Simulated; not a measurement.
**TaRu: relaxed, then solved by several methods**

What cell, bands and charges does TaRu have, and do the methods agree? The runs shown use PAW and LAPW. Its runs: cell and atoms relaxed (PAW); the reference run (LAPW and PAW).

Program: an electronic-structure code. Level of theory: DFT PBE, with the methods named in each step. These are calculated values, not measurements.

1 further run of the same task is left out (it didn't finish).

## Step 1: Starting point

Symmetry: P4/mmm, No. 123, tetragonal system. The conventional cell has a = 3.053 Å, b = 3.053 Å, c = 3.389 Å, α = 90.00°, β = 90.00°, γ = 90.00°. Ta (site symmetry 4/mmm) is surrounded by 8 Ru at 2.74 Å and 4 Ta at 3.05 Å. Ru (site symmetry 4/mmm) has 8 Ta at 2.74 Å and 4 Ru at 3.05 Å as nearest neighbours.

Structure file:

```cif
data_structure
_symmetry_space_group_name_H-M 'P4/mmm'
_symmetry_Int_Tables_number 123
_cell_length_a 3.0530
_cell_length_b 3.0530
_cell_length_c 3.3890
_cell_angle_alpha 90.000
_cell_angle_beta 90.000
_cell_angle_gamma 90.000
_cell_volume 31.59
loop_
_atom_site_label
_atom_site_type_symbol
_atom_site_symmetry_multiplicity
_atom_site_Wyckoff_symbol
_atom_site_fract_x
_atom_site_fract_y
_atom_site_fract_z
_atom_site_occupancy
Ta1 Ta 1 d 0.50000 0.50000 0.50000 1
Ru1 Ru 1 a 0.00000 0.00000 0.00000 1
```

The file gives the conventional cell by its symmetry; the runs use the cell typed in the input.

Atoms are numbered in the order of the input: Ta1, Ru2.

## Step 2: Cell and atoms relaxed, PAW

Input file input.yaml:

```yaml
crystal:
  lattice:
    - [3.053, 0.0, 0.0]
    - [0.0, 3.053, 0.0]
    - [0.0, 0.0, 3.389]
  atoms:
    - { symbol: Ta, position: [0.5, 0.5, 0.5] }
    - { symbol: Ru, position: [0.0, 0.0, 0.0] }
kpoints:
  mp_grid: { grid: [13, 13, 12] }
scf:
  occupations: { method: fermi_dirac, width: 0.05 }
hamiltonian:
  xc: pbe
  pseudopotentials: { kind: paw }
output:
  forces: true
  stress: true
relax:
  f_tol: 0.005
  max_steps: 50
  cell: {}
```

On the command line:

```sh
> dft run input.yaml --threads 1 --pin off --max-ram 2048MiB --backend cpu --events-out ev --progress --plain --runs-dir out
```

The program printed:

```text
Engine: dft
Pseudopotentials: kind: paw
Pseudopotential: Ta, paw, valence charge 13, recommended cutoff 420 eV (normal)
Pseudopotential: Ru, paw, valence charge 16, recommended cutoff 420 eV (normal)
Functional definition: PBE
  parameter kappa = 0.804
  parameter beta = 0.06672455060314922
  exchange = pbe_x(kappa = kappa, mu = beta*pi^2/3)
  correlation = pbe_c(beta = beta)
Crystal: 2 atoms, lattice volume = 31.588 Å³
Basis set: ecut = 420 eV, 643 PW (Γ), exchange–correlation on 48×48×48 points (8 copies of the dense FFT grid, shifted against one another)
Bands: 19, of which v1, the nominal top of the filled ones, is band 15 counted from 1 (14 counted from 0)
Symmetry: 16 space group operations
Space group: P4/mmm (ITA 123), of the structure as read, at distance tolerance 3.2e-5 Å
k-points: 196 of 2028
Non-local potential: Ta, projectors of the file, l = 0: 3, l = 1: 2, l = 2: 2, l = 3: 1
Non-local potential: Ru, projectors of the file, l = 0: 3, l = 1: 2, l = 2: 2, l = 3: 1
PAW form: soft (Blöchl's): semilocal exchange-correlation on the pseudo side does not see the compensation charge
PAW one-centre angular grid: Ta, 590 points (default); XC on 64 Gauss nodes
PAW one-centre angular grid: Ru, 590 points (default); XC on 64 Gauss nodes
Initial density: superposition of atomic densities (neutral atoms: chi_scale 0, normalization atom), corrected by the library's trained network
Initial wavefunctions: pseudopotential atomic-orbital guess
Functional: x = pbe(κ = 0.804, μ = 0.2195149727645171), c = pbe(β = 0.06672455060314922)
SCF iter   1: F=—  HF=-15811.557270 eV  |F-HF|=—  |Δ(HF+E_count)|=         —  Δρ=4.06e-3  dr2=6.55e-3  ethr=1.77e-3  ⟨swp⟩=5.5  Hψ=15859  notcnv=0
preconditioner: auto → none  [metal: Δε(μ)=0.009 eV  Ē_g=5.575 eV  σ=0.050 eV  W_gap=0.04  n_scr=6 (ndim 8)  ℏωp=23.8 eV  f_vac=0.000  D(μ)=2.05/eV (n_scr^D=18)  sad-step TF]
SCF iter   2: F=—  HF=-15811.558016 eV  |F-HF|=—  |Δ(HF+E_count)|=   7.46e-4  Δρ=2.98e-3  dr2=4.55e-3  ethr=2.26e-5  ⟨swp⟩=2.1  Hψ=7532  notcnv=0
SCF iter   3: F=—  HF=-15811.557464 eV  |F-HF|=—  |Δ(HF+E_count)|=   5.52e-4  Δρ=6.93e-4  dr2=8.70e-5  ethr=1.57e-5  ⟨swp⟩=1.2  Hψ=3817  notcnv=0
SCF iter   4: F=—  HF=-15811.557456 eV  |F-HF|=—  |Δ(HF+E_count)|=   7.46e-6  Δρ=3.14e-4  dr2=3.30e-5  ethr=3.00e-7  ⟨swp⟩=2.0  Hψ=6597  notcnv=0
SCF iter   5: F=—  HF=-15811.557455 eV  |F-HF|=—  |Δ(HF+E_count)|=   1.29e-6  Δρ=1.27e-4  dr2=5.81e-6  ethr=1.14e-7  ⟨swp⟩=1.0  Hψ=3723  notcnv=0
SCF iter   6: F=—  HF=-15811.557455 eV  |F-HF|=—  |Δ(HF+E_count)|=   6.02e-7  Δρ=3.65e-5  dr2=3.46e-7  ethr=2.00e-8  ⟨swp⟩=1.1  Hψ=3741  notcnv=0
SCF iter   7: F=-15811.557454 eV  HF=-15811.557454 eV  |F-HF|=1.10e-9  |Δ(HF+E_count)|=   3.85e-8  Δρ=5.65e-6  dr2=2.69e-9  ethr=3.45e-10  ⟨swp⟩=4.5  Hψ=13244  notcnv=0
SCF 1 converged in 7 iterations: F = -15811.557454 eV  dr2 = 2.69e-9
relax step   1: F+E_penalty+E_count = -15811.55745446 eV  Δ(F+E_penalty+E_count) = +0.000e0 eV  max|allowed force component| = 5.522e-30 eV/Å  Δτ_max = 0.0000 Å  P = +3.224 GPa  Ω = 31.588 Å³  (7 SCF iters, dr2 threshold 1.00e-7 eV, accepted)
Crystal: 2 atoms, lattice volume = 32.842 Å³
Initial density: handed on by an earlier stage of this run
Initial wavefunctions: those handed on with the density
iter 1 solved again at ethr=2.70e-4 eV; its pass at ethr=3.10e-3 eV (dr2=7.84e-2 eV) is discarded
SCF iter   1: F=—  HF=-15811.553082 eV  |F-HF|=—  |Δ(HF+E_count)|=         —  Δρ=1.11e-2  dr2=7.83e-2  ethr=2.70e-4  ⟨swp⟩=1.0  Hψ=22234  notcnv=0
preconditioner: auto → none  [metal: Δε(μ)=0.004 eV  Ē_g=5.344 eV  σ=0.050 eV  W_gap=0.02  n_scr=6 (ndim 8)  ℏωp=23.4 eV  f_vac=0.000  D(μ)=2.00/eV (n_scr^D=18)]
SCF iter   2: F=—  HF=-15811.545531 eV  |F-HF|=—  |Δ(HF+E_count)|=   7.55e-3  Δρ=3.96e-3  dr2=1.06e-2  ethr=2.70e-4  ⟨swp⟩=1.9  Hψ=4214  notcnv=0
SCF iter   3: F=—  HF=-15811.544124 eV  |F-HF|=—  |Δ(HF+E_count)|=   1.41e-3  Δρ=9.16e-4  dr2=3.98e-4  ethr=3.64e-5  ⟨swp⟩=1.1  Hψ=3739  notcnv=0
SCF iter   4: F=—  HF=-15811.544068 eV  |F-HF|=—  |Δ(HF+E_count)|=   5.66e-5  Δρ=1.82e-4  dr2=4.76e-6  ethr=1.37e-6  ⟨swp⟩=2.0  Hψ=6138  notcnv=0
SCF iter   5: F=—  HF=-15811.544101 eV  |F-HF|=—  |Δ(HF+E_count)|=   3.38e-5  Δρ=2.24e-5  dr2=2.08e-7  ethr=1.64e-8  ⟨swp⟩=2.2  Hψ=5070  notcnv=0
SCF iter   6: F=-15811.544101 eV  HF=-15811.544101 eV  |F-HF|=1.29e-9  |Δ(HF+E_count)|=   1.32e-8  Δρ=4.93e-6  dr2=3.87e-9  ethr=6.90e-10  ⟨swp⟩=4.0  Hψ=13037  notcnv=0
SCF 2 converged in 6 iterations: F = -15811.544101 eV  dr2 = 3.87e-9
relax step   2: F+E_penalty+E_count = -15811.54410139 eV  Δ(F+E_penalty+E_count) = +1.335e-2 eV  max|allowed force component| = 1.578e-30 eV/Å  Δτ_max = 0.0000 Å  P = -6.312 GPa  Ω = 32.842 Å³  energy of the carried Pulay correction = -5.402e-4 eV  (6 SCF iters, dr2 threshold 2.00e-7 eV, rejected (line search))
Crystal: 2 atoms, lattice volume = 31.982 Å³
iter 1 solved again at ethr=1.26e-4 eV; its pass at ethr=3.10e-3 eV (dr2=3.65e-2 eV) is discarded
SCF iter   1: F=—  HF=-15811.565628 eV  |F-HF|=—  |Δ(HF+E_count)|=         —  Δρ=7.35e-3  dr2=3.34e-2  ethr=1.26e-4  ⟨swp⟩=1.0  Hψ=19824  notcnv=0
preconditioner: auto → none  [metal: Δε(μ)=0.014 eV  Ē_g=5.454 eV  σ=0.050 eV  W_gap=0.07  n_scr=6 (ndim 8)  ℏωp=23.7 eV  f_vac=0.000  D(μ)=2.22/eV (n_scr^D=26)]
SCF iter   2: F=—  HF=-15811.562500 eV  |F-HF|=—  |Δ(HF+E_count)|=   3.13e-3  Δρ=2.79e-3  dr2=5.14e-3  ethr=1.15e-4  ⟨swp⟩=1.0  Hψ=3725  notcnv=0
SCF iter   3: F=—  HF=-15811.561856 eV  |F-HF|=—  |Δ(HF+E_count)|=   6.43e-4  Δρ=5.59e-4  dr2=1.50e-4  ethr=1.77e-5  ⟨swp⟩=1.1  Hψ=3742  notcnv=0
SCF iter   4: F=—  HF=-15811.561844 eV  |F-HF|=—  |Δ(HF+E_count)|=   1.23e-5  Δρ=1.07e-4  dr2=1.70e-6  ethr=5.19e-7  ⟨swp⟩=2.2  Hψ=5301  notcnv=0
SCF iter   5: F=—  HF=-15811.561875 eV  |F-HF|=—  |Δ(HF+E_count)|=   3.13e-5  Δρ=1.36e-5  dr2=4.46e-8  ethr=5.87e-9  ⟨swp⟩=2.2  Hψ=5902  notcnv=0
SCF iter   6: F=—  HF=-15811.561875 eV  |F-HF|=—  |Δ(HF+E_count)|=   1.09e-9  Δρ=2.95e-6  dr2=7.67e-10  ethr=1.54e-10  ⟨swp⟩=2.1  Hψ=5235  notcnv=0
SCF iter   7: F=—  HF=-15811.561875 eV  |F-HF|=—  |Δ(HF+E_count)|=  2.40e-10  Δρ=6.50e-7  dr2=5.85e-11  ethr=2.64e-12  ⟨swp⟩=2.2  Hψ=5923  notcnv=0
SCF iter   8: F=-15811.561875 eV  HF=-15811.561875 eV  |F-HF|=3.64e-12  |Δ(HF+E_count)|=  3.64e-12  Δρ=1.12e-7  dr2=1.50e-12  ethr=1.00e-12  ⟨swp⟩=5.7  Hψ=16440  notcnv=0
SCF 3 converged in 8 iterations: F = -15811.561875 eV  dr2 = 1.50e-12
relax step   3: F+E_penalty+E_count = -15811.56187523 eV  Δ(F+E_penalty+E_count) = -4.421e-3 eV  max|allowed force component| = 1.578e-30 eV/Å  Δτ_max = 0.0000 Å  P = +0.011 GPa  Ω = 31.982 Å³  energy of the carried Pulay correction = -1.675e-4 eV  (8 SCF iters, accepted)
Initial wavefunctions: pseudopotential atomic-orbital guess (no wavefunctions were taken with the density)
iter 1 solved again at ethr=3.66e-8 eV; its pass at ethr=3.10e-3 eV (dr2=1.06e-5 eV) is discarded
SCF iter   1: F=—  HF=-15811.562005 eV  |F-HF|=—  |Δ(HF+E_count)|=         —  Δρ=1.61e-4  dr2=2.12e-7  ethr=3.66e-8  ⟨swp⟩=3.0  Hψ=26942  notcnv=0
preconditioner: auto → none  [metal: Δε(μ)=0.007 eV  Ē_g=5.477 eV  σ=0.050 eV  W_gap=0.04  n_scr=6 (ndim 8)  ℏωp=23.7 eV  f_vac=0.000  D(μ)=2.12/eV (n_scr^D=26)]
SCF iter   2: F=—  HF=-15811.562047 eV  |F-HF|=—  |Δ(HF+E_count)|=   4.19e-5  Δρ=8.03e-5  dr2=5.05e-8  ethr=7.30e-10  ⟨swp⟩=1.9  Hψ=4865  notcnv=0
SCF iter   3: F=—  HF=-15811.562050 eV  |F-HF|=—  |Δ(HF+E_count)|=   3.63e-6  Δρ=2.11e-6  dr2=3.19e-10  ethr=1.74e-10  ⟨swp⟩=1.0  Hψ=3805  notcnv=0
iter 4 did not close the SCF: its close was put off for the readings that it lacked (scf_convergence_deferred on its scf_iter line)
SCF iter   4: F=-15811.562050 eV  HF=-15811.562050 eV  |F-HF|=2.91e-11  |Δ(HF+E_count)|=   1.89e-9  Δρ=4.01e-7  dr2=1.49e-11  ethr=1.10e-12  ⟨swp⟩=2.1  Hψ=6342  notcnv=0
iter 5 did not close the SCF: its close was put off for the readings that it lacked (scf_convergence_deferred on its scf_iter line)
SCF iter   5: F=-15811.562050 eV  HF=-15811.562050 eV  |F-HF|=1.09e-11  |Δ(HF+E_count)|=  3.09e-11  Δρ=9.41e-8  dr2=8.17e-13  ethr=1.00e-12  ⟨swp⟩=1.0  Hψ=3724  notcnv=0
iter 6 did not close the SCF: its close was put off for the readings that it lacked (scf_convergence_deferred on its scf_iter line)
SCF iter   6: F=-15811.562050 eV  HF=-15811.562050 eV  |F-HF|=3.64e-12  |Δ(HF+E_count)|=  1.09e-11  Δρ=1.18e-8  dr2=1.69e-14  ethr=1.00e-12  ⟨swp⟩=1.0  Hψ=3724  notcnv=0
iter 7 did not close the SCF: its close was put off for the readings that it lacked (scf_convergence_deferred on its scf_iter line)
SCF iter   7: F=-15811.562050 eV  HF=-15811.562050 eV  |F-HF|=3.64e-12  |Δ(HF+E_count)|=    0.00e0  Δρ=3.05e-9  dr2=3.33e-15  ethr=1.00e-12  ⟨swp⟩=1.0  Hψ=3724  notcnv=0
SCF iter   8: F=-15811.562050 eV  HF=-15811.562050 eV  |F-HF|=1.82e-12  |Δ(HF+E_count)|=    0.00e0  Δρ=5.12e-10  dr2=7.45e-17  ethr=1.00e-12  ⟨swp⟩=2.2  Hψ=11093  notcnv=0
SCF 4 converged in 8 iterations: F = -15811.562050 eV  dr2 = 7.45e-17
relax step   4: F+E_penalty+E_count = -15811.56205034 eV  Δ(F+E_penalty+E_count) = -1.751e-4 eV  max|allowed force component| = 4.536e-30 eV/Å  Δτ_max = 0.0000 Å  P = +0.012 GPa  Ω = 31.982 Å³  stress off target by 1.89e-2 GPa  SCF on the basis re-selected at this cell (its energy is not comparable with the rows above)  (8 SCF iters)
basis re-selected at this cell: Δ(F+E_penalty+E_count) = -1.751e-4 eV, ΔP = +0.000 GPa vs the last step (what re-selecting the basis moved, of the pressure what is left beyond the Pulay correction that the steps carried, after the strain that the cell walked since its last selection, with what the two solves' SCF thresholds leave and, on support functions, any second-order correction that the steps lacked; it is no measure of the basis error at this ecutwfc). This SCF's stress stands 1.89e-2 GPa from its target on what of the cell is left free (relax.cell.stress_tol is 5.00e-2 GPa) and its largest allowed force component is 4.54e-30 eV/Å (relax.f_tol is 5.00e-3 eV/Å): within both
SCF converged after 8 iterations
Free energy (F): -15811.562050 eV
Harris-Foulkes:  -15811.562050 eV  (|F-HF|=1.82e-12)
Internal energy: -15811.544781 eV  (E = F + TS)
E sigma→0 (E₀):  -15811.553415 eV
Entropy (-TS):   -0.017270 eV (-8.635 meV/atom)
Fermi energy:    21.114032 eV
--- Per-component energies (eV) ---
  E_band       = -179.262989
  E_kinetic    = 879.770749
  E_local      = -1943.632165  (includes V_loc(G=0)·N_el)
  E_nonlocal   = 357.241017
  E_hartree    = 652.696845
  E_xc         = -409.136769
  E_vxc        = -443.405634  (∫ρ·V_xc dr)
  E_paw        = -11857.286269  (= ΣΔE_a)
  E_vpaw       = -334.630628  (= ΣTr[D̂ρ^β])
  E_aug_tail   = -0.000019  (compensation charges beyond the density's cutoff)
  E_ewald      = -3491.198170
  E_smearing   = -0.017270  (= −TS)
  E_closure    = 0.000000  (closes the sum)
  Σ components = -15811.562050   (vs F -15811.562050, Δ=0.00e0)
--- Forces (eV/Å), atoms counted from 1 ---
  atom   1  Ta     0.00000000     0.00000000     0.00000000
  atom   2  Ru     0.00000000     0.00000000     0.00000000
  max |Σ_I F_I| component: 9.86e-30 eV/Å
--- Stress (GPa, compression-positive) ---
        0.018925       0.000000       0.000000
        0.000000       0.018925       0.000000
        0.000000       0.000000      -0.003304
  P = ⅓ Tr σ = 0.0115 GPa (0.115 kbar)
--- Relaxed structure (3 steps of the walk, 2 accepted, 1 SCFs on fresh bases) ---
  F+E_penalty+E_count = -15811.56205034 eV   max|allowed force component| = 4.536e-30 eV/Å   (the final SCF, on the basis selected at the relaxed cell)
  cell:  # Å, volume = 31.9818 Å³
    - [3.056250587262813, 0.0, 0.0]
    - [0.0, 3.056250587262813, 0.0]
    - [0.0, 0.0, 3.4239266128229913]
  atoms:
    - { symbol: Ta, position: [0.5, 0.5, 0.5] }
    - { symbol: Ru, position: [-2.4641873060146216e-37, -4.928374612029243e-37, 0.0] }
```

Wall time 23 s (1 thread of Arm Neoverse V2, shared host); peak memory 0.39 GiB.

Relaxation path:

```
step  energy from step 1 (eV/cell)  largest force component (eV/Å)  pressure (GPa)  volume (Å³)
   1                        0.0000                          0.0000            3.22        31.59
  2x                        0.0134                          0.0000           -6.31        32.84
   3                       -0.0044                          0.0000            0.01        31.98
   4                       -0.0046                          0.0000            0.01        31.98
```

Step 1 is the start. Step 4 repeats the geometry before on a plane-wave basis chosen anew for that cell, so the energy can jump there without any move; the table keeps such jumps. 1 step was tried and not accepted (marked x).

| input's cell | before | after | change |
| --- | --- | --- | --- |
| a (Å) | 3.053 | 3.056 | +0.1 % |
| b (Å) | 3.053 | 3.056 | +0.1 % |
| c (Å) | 3.389 | 3.424 | +1.0 % |
| volume (Å³/atom) | 15.79 | 15.99 | +1.2 % |

(Continued in part 2 of 2.)
